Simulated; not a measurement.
## SiC: from supercell energies to defect levels (Ge on the Si site)

All numbers below come from DFT PBE, scalar-relativistic, plane waves, PAW. (420 eV cutoff, 2×2×2 k-mesh, shifted by half a step, Gaussian smearing of 0.01 eV, collinear spin in charge +1, -1 alone)

Host crystal, relaxed:

```
Si C
1.0
     0.00000    2.18986    2.18986
     2.18986    0.00000    2.18986
     2.18986    2.18986    0.00000
Si C
1 1
Direct
  0.25000 0.25000 0.25000
  0.00000 0.00000 0.00000
```

The Ge on the Si site was set at (0.250, 0.250, 0.250) of the host cell, in a supercell of 32 sites (336 Å³), relaxed at fixed cell in each charge q. The host's Kohn–Sham gap is 1.37 eV and its static dielectric constant 10.4 (mean). For each charge: the supercell's free energy over the neutral one with q electrons exchanged at the valence band top, F(q) − F(0) + qE_v; the image-charge term; and the term that aligns the potential far from the defect with the host's.

```
 q F(q) − F(0) + qE_v (eV) image charge (eV) alignment (eV)
+1                    0.300              0.288           0.195
 0                    0.000              0.000           0.000
-1                    2.297              0.288          -0.340
```

**Question.** Add the terms and find the levels between neighbouring charges, ε(q/q′) = [A(q′) − A(q)]/(q − q′), with and without the two corrections.

**Answer.** A(q): 0.783 eV for +1, 0.000 eV for 0, 2.245 eV for -1.
```csv
level,corrected (eV over E_v),uncorrected (eV)
(+1/0),-0.78,-0.30
(0/-1),2.24,2.30
```

As a check, a point charge in a simple cubic cell of this volume has q²αe²/(2εL) = 0.283 q² eV (e² = 14.40 eV Å, α = 2.837, L = 6.95 Å); the shape of the real cell can change it somewhat. The term grows as q², so it pushes donor levels down and acceptor levels up. The program doubts the alignment for q = +1, -1, so levels beside it are uncertain by about that term.

**Question.** Which of these charges is lowest with the Fermi level at the valence band top, at mid-gap and at the conduction band bottom?

**Answer.** The line A(q) + qE_F that lies lowest gives the charge: 0 at E_F = 0.00 eV, 0 at E_F = 0.69 eV, 0 at E_F = 1.37 eV. (+1/0) and (0/-1) fall outside this Kohn–Sham gap, so the change of charge isn't reached within it; the real gap is usually wider and may hold a localised level, while a level that comes from a carrier in the host's bands only marks the band edge and moves with it. In charge +1, -1 the cell has partly filled levels, from a carrier spread over the host's bands, a defect level that the small cell broadens into a band, or a degenerate defect level that the symmetric start can't split, so the levels beside it are doubtful. In charge +1 the extra carrier may sit in the host's bands, sampled away from their edge; a term of -0.78 eV would put the level beside it at that edge (it also undoes corrections that don't apply to a spread carrier) and isn't included above. In charge -1 the extra carrier may sit in the host's bands, sampled away from their edge; a term of -0.87 eV would put the level beside it at that edge (it also undoes corrections that don't apply to a spread carrier) and isn't included above. Charges beyond those computed could lie lower near the band edges.

**Question.** The neutral defect forms at 1.37 eV with atoms taken from and returned to the elements. What are the formation energies at those three Fermi levels, and what share of sites would hold the defect at 1200 K with E_F at mid-gap, if the host still stood at that temperature?

**Answer.** E_f = E_f(0) + A(q) + qE_F = 1.37, 1.37, 1.37 eV. In the dilute limit the share is exp(−E_f/k_BT) = exp(−1.370/0.1034) = 1.8×10⁻⁶, leaving out degeneracy and vibrational entropy. Both elements stand at their elemental potentials, a limit that the host or competing compounds often put out of reach. The small cell and the narrow Kohn–Sham gap leave errors of tenths of an eV or more, which change the share by orders of magnitude.

Time and hardware: 7 of the runs behind this (inputs of 2 to 32 atoms) took 1.4 to 36 s of wall time each (median 2.5 s), on 1 to 4 threads of Arm Neoverse V1 (where recorded). For example: PBE single point, 2.5 s on 4 threads; PBE relaxation (3 runs), 20 to 36 s each on 4 threads. Launch command of the longest: `dft run input.yaml --threads 4 --pin off --max-ram 6144MiB --backend cpu --events-out ev --progress --plain --runs-dir out`. The times give a sense of scale, and aren't a controlled comparison. Some machines were shared, so the times are rough. The program was a development build.
